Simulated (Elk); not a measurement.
# SnS (Fm-3m) in Elk: Wannier functions with PBEsol

Aim: the Wannier functions of SnS with PBEsol.

All numbers are computed with Elk 11.2.3 (patched build); they aren't measurements. Logs are shortened: lines on timing, memory, paths and dates and some standing lists are left out, and cuts for length are marked.

## (1) Starting point

Symmetry: Fm-3m, No. 225, cubic system. The conventional cell has a = 5.800 Å, b = 5.800 Å, c = 5.800 Å, α = 90.00°, β = 90.00°, γ = 90.00°. Sn (site symmetry m-3m) is surrounded by 6 S at 2.90 Å. S (site symmetry m-3m) has 6 Sn at 2.90 Å as nearest neighbours.

Measurements of this composition are mostly on another form, of space group No. 62.

## (2) Wannier functions, PBEsol

The input, elk_wannier.in:

```
tasks
  550

xctype
  22

rgkmax
  8.0

gmaxvr
  14.0

lmaxapw
  9

lmaxo
  8

nrmtscf
  1.5

nempty
  14

epspot
  1e-06

epsengy
  1e-05

maxscl
  120

stype
  3

swidth
  0.001837466

tshift
  .false.

seedname
  wannier

idxw90
  10-13

projw90
  .true.

lprojw90
  2 0 1 -1 -1

num_iter
  1500

dis_num_iter
  600

xlwin
  conv_tol = 1e-9
  conv_window = 4
  num_print_cycles = 50

sppath
  './'

avec
  0.00000000000 5.48020576141 5.48020576141
  5.48020576141 0.00000000000 5.48020576141
  5.48020576141 5.48020576141 0.00000000000

atoms
  2
  'Sn.in'
  1
  0.5000000000 0.5000000000 0.5000000000   0.000 0.000 0.000
  'S.in'
  1
  0.0000000000 0.0000000000 0.0000000000   0.000 0.000 0.000

ngridk
  6 6 6
```

The input, Sn.in:

```
 'Sn'                                       : spsymb
 'tin'                                      : spname
  -50.0000                                  : spzn
   216395.0922                              : spmass
  0.282843E-06    2.6000    49.2770    600    : rminsp, rmt, rmaxsp, nrmt
  17                                        : nstsp
   1   0   1   2.00000  T                   : nsp, lsp, ksp, occsp, spcore
   2   0   1   2.00000  T
   2   1   1   2.00000  T
   2   1   2   4.00000  T
   3   0   1   2.00000  T
   3   1   1   2.00000  T
   3   1   2   4.00000  T
   3   2   2   4.00000  T
   3   2   3   6.00000  T
   4   0   1   2.00000  T
   4   1   1   2.00000  F
   4   1   2   4.00000  F
   4   2   2   4.00000  F
   4   2   3   6.00000  F
   5   0   1   2.00000  F
   5   1   1   1.00000  F
   5   1   2   1.00000  F
   1                                        : apword
    0.1500   0  F                           : apwe0, apwdm, apwve
   0                                        : nlx
   5                                        : nlorb
   0   2                                    : lorbl, lorbord
    0.1500   0  F                           : lorbe0, lorbdm, lorbve
    0.1500   1  F
   1   2                                    : lorbl, lorbord
    0.1500   0  F                           : lorbe0, lorbdm, lorbve
    0.1500   1  F
   2   2                                    : lorbl, lorbord
    0.1500   0  F                           : lorbe0, lorbdm, lorbve
    0.1500   1  F
   1   2                                    : lorbl, lorbord
    0.1500   0  F                           : lorbe0, lorbdm, lorbve
   -3.1993   0  T
   2   2                                    : lorbl, lorbord
    0.1500   0  F                           : lorbe0, lorbdm, lorbve
   -0.9327   0  T
```

The input, S.in:

```
 'S'                                        : spsymb
 'sulphur'                                  : spname
  -16.0000                                  : spzn
   58450.91931                              : spmass
  0.500000E-06    2.2000    35.5775    400    : rminsp, rmt, rmaxsp, nrmt
   7                                        : nstsp
   1   0   1   2.00000  T                   : nsp, lsp, ksp, occsp, spcore
   2   0   1   2.00000  T
   2   1   1   2.00000  T
   2   1   2   4.00000  T
   3   0   1   2.00000  F
   3   1   1   2.00000  F
   3   1   2   2.00000  F
   1                                        : apword
    0.1500   0  F                           : apwe0, apwdm, apwve
   0                                        : nlx
  4    : nlorb
   0   2                                    : lorbl, lorbord
    0.1500   0  F                           : lorbe0, lorbdm, lorbve
    0.1500   1  F
   1   2                                    : lorbl, lorbord
    0.1500   0  F                           : lorbe0, lorbdm, lorbve
    0.1500   1  F
   0   2                                    : lorbl, lorbord
    0.1500   0  F                           : lorbe0, lorbdm, lorbve
   -0.6346   0  T
   2   2
    0.3000   0  F
    0.3000   1  F
```

The input, elk_ground_state.in:

```
tasks
  0

xctype
  22

rgkmax
  8.0

gmaxvr
  14.0

lmaxapw
  9

lmaxo
  8

nrmtscf
  1.5

nempty
  14

epspot
  1e-06

epsengy
  1e-05

maxscl
  120

stype
  3

swidth
  0.001837466

tshift
  .false.

sppath
  './'

avec
  0.00000000000 5.48020576141 5.48020576141
  5.48020576141 0.00000000000 5.48020576141
  5.48020576141 5.48020576141 0.00000000000

atoms
  2
  'Sn.in'
  1
  0.5000000000 0.5000000000 0.5000000000   0.000 0.000 0.000
  'S.in'
  1
  0.0000000000 0.0000000000 0.0000000000   0.000 0.000 0.000

ngridk
  6 6 6
```

The input, wannier.win:

```
length_unit = bohr
num_wann =         4
num_bands =        4
num_iter =     1500
dis_num_iter =      600

trial_step =   0.1000000000E-02

begin unit_cell_cart
bohr
   0.000000000       5.480205761       5.480205761    
   5.480205761       0.000000000       5.480205761    
   5.480205761       5.480205761       0.000000000    
end unit_cell_cart

begin atoms_frac
 Sn  0.5000000000      0.5000000000      0.5000000000    
 S   0.000000000       0.000000000       0.000000000    
end atoms_frac

begin projections
 S:l=0;l=1
end projections

mp_grid =      6     6     6

begin kpoints
   0.000000000       0.000000000       0.000000000    
  0.1666666667       0.000000000       0.000000000    
  0.3333333333       0.000000000       0.000000000    
  0.5000000000       0.000000000       0.000000000    
  0.1666666667      0.1666666667       0.000000000    
  0.3333333333      0.1666666667       0.000000000    
[... 208 lines left out ...]
  0.8333333333       0.000000000       0.000000000    
  0.6666666667       0.000000000       0.000000000    
end kpoints

  conv_tol = 1e-9
  conv_window = 4
  num_print_cycles = 50
```

Potentials or basis: APW+lo.

Run with:

```sh
export OMP_NUM_THREADS=2; cp elk_ground_state.in elk.in; elk; cp elk_wannier.in elk.in; elk; wannier90.x wannier
```

INFO.OUT:

```text
┌─────────────────────────┐
│ Elk code version 11.2.3 │
└─────────────────────────┘

All units are atomic (Hartree, Bohr, etc.)

┌─────────────────────────────────────────────────┐
│ Ground-state run starting from atomic densities │
└─────────────────────────────────────────────────┘

Lattice vectors :
   0.000000000       5.480205761       5.480205761
   5.480205761       0.000000000       5.480205761
   5.480205761       5.480205761       0.000000000

Reciprocal lattice vectors :
 -0.5732618063      0.5732618063      0.5732618063
  0.5732618063     -0.5732618063      0.5732618063
  0.5732618063      0.5732618063     -0.5732618063

Unit cell volume      :    329.1702600
Brillouin zone volume :   0.7535620425

Muffin-tin inner radius fraction :   0.1000000000E-01

Nuclei treated as point charges

Species : 1 (Sn)
 parameters loaded from : Sn.in
 name : tin
 nuclear charge    :   -50.00000000
 electronic charge :    50.00000000
 atomic mass :    216395.0922
 muffin-tin radius :    2.600000000
 number of radial points in muffin-tin :    897
 inner part over the whole radius :   0.9999503718E-02
 number on inner part of muffin-tin    :    646
 approximate nuclear radius :   0.8828114845E-04
 number of mesh points to nuclear radius :    336
 atomic positions (lattice), magnetic fields (Cartesian) :
  1 :   0.50000000  0.50000000  0.50000000    0.00000000  0.00000000  0.00000000

Species : 2 (S)
 parameters loaded from : S.in
 name : sulphur
 nuclear charge    :   -16.00000000
 electronic charge :    16.00000000
 atomic mass :    58450.91931
 muffin-tin radius :    2.200000000
 number of radial points in muffin-tin :    597
 inner part over the whole radius :   0.9945282708E-02
 number on inner part of muffin-tin    :    422
 approximate nuclear radius :   0.6195814986E-04
 number of mesh points to nuclear radius :    199
 atomic positions (lattice), magnetic fields (Cartesian) :
  1 :   0.00000000  0.00000000  0.00000000    0.00000000  0.00000000  0.00000000

Total number of atoms per unit cell :    2
Total muffin-tin volume :    118.2244147
 ratio of muffin-tin to unit cell volume :   0.3591588582

Spin treatment :
 spin-unpolarised

Number of Bravais lattice symmetries :   48
Number of crystal symmetries         :   48
Crystal has inversion symmetry
Real symmetric eigensolver will be used

k-point grid :      6     6     6
k-point offset :    0.000000000       0.000000000       0.000000000
k-point set is reduced with full crystal symmetry group
Total number of k-points :       16

Muffin-tin radius times maximum |G+k| :    8.000000000
 using average radius
Maximum |G+k| for APW functions       :    3.333333333
Maximum (1/2)|G+k|²                   :    5.555555556
Maximum |G| for potential and density :    14.00000000
Constant for pseudocharge density :    9
 order of it for each species :   16  16
 order of it for pair densities of each species (exact exchange by exxq0 0: 18) :   15  11
Radial integration step length :    1

G-vector grid sizes :     35    35    35
Number of G-vectors :    15353

Maximum angular momentum used for
 APW functions            :    9
 outer part of muffin-tin :    8
 inner part of muffin-tin :    2

Total nuclear charge    :   -66.00000000
Total core charge       :    40.00000000
Total valence charge    :    26.00000000
Total excess charge     :    0.000000000
Total electronic charge :    66.00000000

Effective Wigner radius, rₛ :    1.059894606

Number of empty states         :     28
Total number of valence states :     42
Total number of core states    :     40

Third-order local-orbitals added for an l without core states : T
Total number of local-orbitals :     32

Exchange-correlation functional :     22     0     0
 PBEsol, Phys. Rev. Lett. 100, 136406 (2008)
 gradient requirement :    1
 generalised gradient approximation (GGA)
[... 18 lines left out ...]

Energies :
 Fermi                       :     0.10424466435542
 sum of occupied eigenvalues :     -3959.3383712261
 electron kinetic            :      6900.8479265510
 core electron kinetic       :      6651.0889775905
 Coulomb                     :     -13288.689267296
 Coulomb potential           :     -10609.952477916
 nuclear-nuclear             :     -655.97229000816
 electron-nuclear            :     -14667.092610456
 Madelung                    :     -7983.7130283375
 xc potential                :     -250.23381986069
 exchange                    :     -183.78137809561
 correlation                 :     -3.7743460375618
 electron entropic           :    -0.42633264635580E-05
 total energy                :     -6575.3970691412

Density of states at Fermi energy :   0.1979869262
 (states/Hartree/unit cell)

Estimated indirect band gap :   0.1951945197E-01
 from k-point 4 to k-point 4
Estimated direct band gap   :   0.1951945197E-01
 at k-point 4

Charges :
 core                        :    40.00000000
 valence                     :    26.00000000
 interstitial                :    3.523245827
 muffin-tins (core leakage)
  species : 1 (Sn)
   atom 1                    :    47.80573567     (  0.6713339486E-04)
  species : 2 (S)
   atom 1                    :    14.67101851     (  0.6868584421E-04)
 total in muffin-tins        :    62.47675417
 total calculated charge     :    65.99981820
 total charge                :    66.00000000
 error                       :   0.1817975724E-03

┌─────────────────┐
│ Loop number : 2 │
└─────────────────┘

Energies :
 Fermi                       :     0.10534316935618
 sum of occupied eigenvalues :     -3959.3002410697
 electron kinetic            :      6900.5477879426
 core electron kinetic       :      6650.8885101479
 Coulomb                     :     -13288.703508568
 Coulomb potential           :     -10609.923424055
 nuclear-nuclear             :     -655.97229000816
 electron-nuclear            :     -14667.148396753
 Madelung                    :     -7983.7417965408
 xc potential                :     -249.92460495748
 exchange                    :     -183.78086179580
 correlation                 :     -3.7744079902792
 electron entropic           :    -0.40892386893104E-05
 total energy                :     -6575.7109945009

Density of states at Fermi energy :   0.1883965024
 (states/Hartree/unit cell)

Estimated indirect band gap :   0.1970500981E-01
 from k-point 4 to k-point 4
Estimated direct band gap   :   0.1970500981E-01
 at k-point 4

Charges :
 core                        :    40.00000000
 valence                     :    26.00000000
 interstitial                :    3.525928760
 muffin-tins (core leakage)
  species : 1 (Sn)
   atom 1                    :    47.80884151     (  0.6708947952E-04)
  species : 2 (S)
   atom 1                    :    14.66522973     (  0.6872611612E-04)
 total in muffin-tins        :    62.47407124
 total calculated charge     :    65.99981831
 total charge                :    66.00000000
 error                       :   0.1816933854E-03

RMS change in Kohn-Sham potential (target) :   0.2533595518     (  0.1000000000E-05)
Absolute change in total energy (target)   :   0.3139253597     (  0.1000000000E-04)

[... 13 loops left out; their totals and residuals stand in TOTENERGY.OUT and RMSDVS.OUT ...]

┌──────────────────┐
│ Loop number : 16 │
└──────────────────┘

Energies :
 Fermi                       :     0.22163144378042
 sum of occupied eigenvalues :     -3953.1426181611
 electron kinetic            :      6901.7828376478
 core electron kinetic       :      6651.1630768535
 Coulomb                     :     -13289.191001715
 Coulomb potential           :     -10608.580797096
 nuclear-nuclear             :     -655.97229000816
 electron-nuclear            :     -14669.373115025
 Madelung                    :     -7984.9006031672
 xc potential                :     -246.34465871294
 exchange                    :     -183.76407477727
 correlation                 :     -3.7769029103229
 electron entropic           :    -0.93570820112873E-06
 total energy                :     -6574.9491426907

Density of states at Fermi energy :   0.3344723132E-01
 (states/Hartree/unit cell)

Estimated indirect band gap :   0.2619182824E-01
 from k-point 4 to k-point 4
Estimated direct band gap   :   0.2619182824E-01
 at k-point 4

Charges :
 core                        :    40.00000000
 valence                     :    26.00000000
 interstitial                :    3.615991869
 muffin-tins (core leakage)
  species : 1 (Sn)
   atom 1                    :    47.95464443     (  0.6510707814E-04)
  species : 2 (S)
   atom 1                    :    14.42936371     (  0.6861468360E-04)
 total in muffin-tins        :    62.38400813
 total calculated charge     :    65.99982619
 total charge                :    66.00000000
 error                       :   0.1738117820E-03

RMS change in Kohn-Sham potential (target) :   0.5710461643E-08 (  0.1000000000E-05)
Absolute change in total energy (target)   :   0.3085823664E-05 (  0.1000000000E-04)

Convergence targets achieved

┌──────────────────┐
│ Loop number : 17 │
└──────────────────┘

Energies :
 Fermi                       :     0.22163144211197
 sum of occupied eigenvalues :     -3953.1426183300
 electron kinetic            :      6901.7828375904
 core electron kinetic       :      6651.1630767755
 Coulomb                     :     -13289.191001706
 Coulomb potential           :     -10608.580797084
 nuclear-nuclear             :     -655.97229000816
 electron-nuclear            :     -14669.373115021
 Madelung                    :     -7984.9006031640
 xc potential                :     -246.34465883634
 exchange                    :     -183.76407477646
 correlation                 :     -3.7769029103101
 electron entropic           :    -0.93570820287657E-06
 total energy                :     -6574.9491427381

Density of states at Fermi energy :   0.3344723145E-01
 (states/Hartree/unit cell)

Estimated indirect band gap :   0.2619182822E-01
 from k-point 4 to k-point 4
Estimated direct band gap   :   0.2619182822E-01
 at k-point 4

Charges :
 core                        :    40.00000000
 valence                     :    26.00000000
 interstitial                :    3.615991869
 muffin-tins (core leakage)
  species : 1 (Sn)
   atom 1                    :    47.95464443     (  0.6510707886E-04)
  species : 2 (S)
   atom 1                    :    14.42936371     (  0.6861468319E-04)
 total in muffin-tins        :    62.38400813
 total calculated charge     :    65.99982619
 total charge                :    66.00000000
 error                       :   0.1738117821E-03

┌──────────────────────────────┐
│ Self-consistent loop stopped │
└──────────────────────────────┘

Wrote STATE.OUT
```

Wall time 35 s (2 threads of Arm Neoverse V2, shared host); peak memory 0.1 GiB.

What came out:

```
Free energy            : -178913.4807 eV
Band gap on the k mesh : 0.71 eV, direct
Total Wannier spread   : 31.97 Å² over 4 functions
```

Levels at points of the mesh, in eV from the valence-band top:
```tsv
k point	band 10	band 11	band 12	band 13	band 14	band 15	band 16	band 17
(0.00, 0.00, 0.00)	-4.78	-2.52	-2.52	-2.52	4.87	4.87	4.87	5.94
(0.50, 0.00, 0.00)	-8.23	-2.30	-2.30	0.00	0.71	1.48	1.48	8.27
(0.50, 0.50, 0.00)	-5.82	-5.81	-3.92	-3.92	2.98	5.51	5.51	5.56
```

Wannier centres (Å) and spreads (Å²):
| function | x | y | z | spread |
| --- | --- | --- | --- | --- |
| 1 | -0.506 | 0.873 | 0.000 | 22.406 |
| 2 | -0.003 | 0.002 | 0.000 | 3.166 |
| 3 | 0.023 | 0.001 | 0.000 | 3.164 |
| 4 | -0.005 | -0.012 | 0.000 | 3.232 |

Caveat: spin-orbit coupling is left out, which moves the levels of the heavy elements. A k mesh can miss the band edges.
